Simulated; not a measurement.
Two inputs for Ta2Sn2O7 with Sn replacing Ta

Cell: a cell of Ta2Sn2O7 (space group Fd-3m) built from a COD entry, with all atoms left at the host's positions.

```cif
data_Ta3Sn5O14
_symmetry_space_group_name_H-M 'R-3m:H'
_symmetry_Int_Tables_number 166
_cell_length_a 7.4034
_cell_length_b 7.4034
_cell_length_c 18.1346
_cell_angle_alpha 90.000
_cell_angle_beta 90.000
_cell_angle_gamma 120.000
loop_
_atom_site_label
_atom_site_type_symbol
_atom_site_symmetry_multiplicity
_atom_site_Wyckoff_symbol
_atom_site_fract_x
_atom_site_fract_y
_atom_site_fract_z
Sn1 Sn 3 b 0.0000 0.0000 0.5000
Ta Ta 9 e 0.8333 0.1667 0.6667
Sn5 Sn 3 a 0.0000 0.0000 0.0000
Sn6 Sn 9 d 0.1667 0.8333 0.8333
O9 O 6 c 0.0000 0.0000 0.8750
O11 O 18 h 0.8000 0.2000 0.7750
O12 O 18 h 0.1333 0.2667 0.6917
```

One atom of each set is listed; the run and its k-mesh use a cell of 22 atoms with edges of 7.40, 7.40, 7.40 Å.

Reference run. Method: Kohn–Sham DFT, PBE, plane waves and PAW, scalar-relativistic, 420 eV cutoff, Γ-centred 3×3×3 k-points, Fermi–Dirac smearing 0.01 eV, cell charge -1.

(1) The input is changed as follows: `hamiltonian.xc`: pbe → r2scan; `scf.occupations.width`: 0.01 → not typed; `scf.occupations.method`: fermi_dirac → tetrahedron_uncorrected. What happens to V_zz (10²¹ V/m²) and η?

Results:

(1) 

| site | V_zz reference | η reference | V_zz changed | η changed |
| --- | --- | --- | --- | --- |
| Sn1 | 4.32 | 0.00 | 4.31 | 0.00 |
| Ta | 19.39 | 0.31 | 19.58 | 0.31 |
| Sn5 | -24.9 | 0.00 | -23.9 | 0.00 |
| Sn6 | -22.3 | 0.17 | -21.5 | 0.16 |
| O9 | 0.45 | 0.00 | 0.45 | 0.00 |
| O11 | 4.07 | 0.30 | 3.90 | 0.36 |
| O12 | 1.04 | 0.73 | 1.03 | 0.92 |

The largest change of V_zz is on Sn5, from -24.9 to -23.9. In per cent, |V_zz| changes by -4 to 0 on Sn, +1 on Ta, -4 to 0 on O (all sites that start above 0.5). Where |V_zz| stays above 0.1, η moves most on O12, from 0.73 to 0.92. The cutoff that the program takes moves with it, from 420 to 500 eV. Its pressure is 3 GPa, against 8 GPa in the reference run. SCF iterations: 10 and 9. New warnings: band table not solved further.

On the reference run: The defect repeats with the cell of 22 atoms, so it feels its images: sites between two images don't show the values beside a lone defect, and zeros or small values of η there can come from the images' arrangement. O, Sn and Ta carry a gradient in the pure host already, so the values there aren't the defect's effect alone. A uniform background compensates the cell's charge. Without spin–orbit coupling the gradients at and beside Ta can be off by some per cent, at some sites by more. With these PAW files V_zz is typically within 2 to 3 % of all-electron values, but misses above 10 % occur on Ta. The cell keeps the host's lattice, where the PBE pressure is 8 GPa (in a charged cell this depends on the convention for the mean potential). The neighbours have not yet relaxed around the defect (largest force 1.8 eV/Å), so a real crystal will differ.

Cost: of two timed runs behind this (inputs of 22 atoms), the shorter needed 24 s of wall time and the longer 39 s, on one thread of Arm Neoverse V2. Launch command: `dft run input.yaml --threads 1 --pin off --max-ram 2560MiB --backend cpu --events-out ev --progress --plain --runs-dir out`. The machines were shared with other jobs. The program was a development build.
